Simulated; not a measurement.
The system is Ta2O5.

```
CELL_PARAMETERS angstrom
3.67700 0.00000 0.00000
0.00000 3.89700 0.00000
0.00000 0.00000 6.21700
ATOMIC_POSITIONS crystal
Ta 0.00000 0.00000 0.00000
Ta 0.50000 0.00000 0.50000
O 0.00000 0.50000 0.00000
O 0.50000 0.00000 0.00000
O 0.50000 0.50000 0.50000
O 0.00000 0.00000 0.68100
O 0.00000 0.00000 0.31900
```

Base run:

| Quantity | Value |
| --- | --- |
| Program | unnamed code |
| Functional | revPBE |
| Potentials or basis | built-in PAW |
| Cutoff | 420 eV (not typed: the program's choice for these potentials) |
| k mesh | 7 × 7 × 5 |
| Occupations | fermi-dirac, width 0.05 eV |
| Spin | no spin polarisation |

Its results: band gap on the k mesh 0.38 eV, indirect (least direct gap 0.58 eV); pressure 11.5 GPa; largest force 0.864 eV/Å.

Problem. The run is repeated on the same cell with these changes: functional from revPBE to PBE; k mesh from 7 × 7 × 5 to 10 × 9 × 6. What comes out?

Solution. Band gap on the k mesh 0.26 eV, indirect (least direct gap 0.43 eV); pressure 8.6 GPa; largest force 0.848 eV/Å.

Several settings changed at once, so the effect can't be laid on one alone.

Caveats: spin-orbit coupling is left out, which moves the levels of the heavy elements; the k mesh misses the band edges, so the gap on the mesh is wider than the one along the path (some runs); the PAW data sets come from PBE, with cores solved anew for the run's functional, which leaves a small shift of forces and pressure (some runs); odd divisions of the mesh miss points on the zone boundary, where band edges often lie, so the gap on the mesh can be too wide (some runs).

Wall times with 7 atoms in the input: PBE single point, 5.3 s on 4 threads of Arm Neoverse V2; revPBE band structure, 7.7 s on 4 threads of Arm Neoverse V1. Launch command: `dft run input.yaml --threads 4 --pin off --max-ram 11264MiB --backend cpu --events-out ev --progress --plain --runs-dir out`. The times give a sense of scale, and aren't a controlled comparison. The hosts were shared, so the times are rough. The program was a development build.
